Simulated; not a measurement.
LaC2:

```
La C
1.0
    -1.96700    1.96700    3.28600
     1.96700   -1.96700    3.28600
     1.96700    1.96700   -3.28600
La C
1 2
Direct
  0.00000 0.00000 0.00000
  0.59700 0.59700 0.00000
  0.40300 0.40300 0.00000
```

| Item | Value |
| --- | --- |
| Program | unnamed code |
| Task | relaxation of cell and atoms |
| Functional | PBE |
| Dispersion | D4 |
| Potentials or basis | built-in PAW |
| Cutoff | 420 eV (not typed: the program's choice for these potentials) |
| k mesh | 10 × 10 × 10 |
| Occupations | fermi-dirac, width 0.05 eV |
| Spin | no spin polarisation |

At the start: volume 16.95 Å³/atom.

Problem. Where does the relaxation end?

Solution. It ends after 5 steps and the volume is 16.67 Å³/atom (-1.6 %); space group I4/mmm (No. 139, to 0.05 Å).

The path:
```csv
step,energy change (eV),largest force (eV/Å),volume (Å³)
1,0.0000,1.2819,50.86
2,-0.0176,0.1155,50.03
3,-0.0177,0.0109,50.02
4,-0.0177,0.0011,50.02
5,-0.0168,0.0003,50.02
```

Final structure:
```
CELL_PARAMETERS angstrom
-1.95526 1.95526 3.27125
1.95526 -1.95526 3.27125
1.95526 1.95526 -3.27125
ATOMIC_POSITIONS crystal
La 0.00000 0.00000 0.00000
C 0.59891 0.59891 0.00000
C 0.40109 0.40109 0.00000
```

Caveat: the plane-wave basis is chosen anew once the cell has moved, so the energies of steps on either side of that aren't comparable.

The PBE+D4 cell relaxation behind this (3 atoms in its input) needed 11 s on 2 threads of Intel Xeon Platinum 8488C (Sapphire Rapids), with a peak memory of 0.46 GiB. Launch command: `dft run input.yaml --threads 2 --pin off --max-ram 5632MiB --backend cpu --events-out ev --progress --plain --runs-dir out`. The host was shared, so the time is rough. The program was a development build.
